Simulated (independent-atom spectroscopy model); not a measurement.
X-ray fluorescence of BeSO₄

Material: BeSO₄, density 2.509 g/cm³ (from a cell in the Crystallography Open Database). Simulated primary fluorescence of a thick homogeneous sample (Sherman equation, xraylib cascade cross sections); no secondary enhancement or detector response. Only a fixed set of main lines is modelled (Kα, Kβ; from Sc Lℓ, Lη, Lα, Lβ1-4,6,15, Lγ1-3; from Gd Mα and Mβ, which are rough), and Siegbahn partners within 80 eV are merged at their weighted mean. Lines under 1 keV or 0.3 % are left out.

Conditions: 17.479 keV photons, incidence 30°, take-off 60° from the surface.

| energy (keV) | assignment | relative intensity | depth (μm) |
| --- | --- | --- | --- |
| 2.307 | S Kα1,2 | 100.0 | 9.3 |
| 2.464 | S Kβ1,3 | 7.4 | 11 |

The depth is the 1/e sampling depth of each line in this geometry.

No peak is listed for Be, O: its lines are not excited, lie outside the range or fall under the cut.
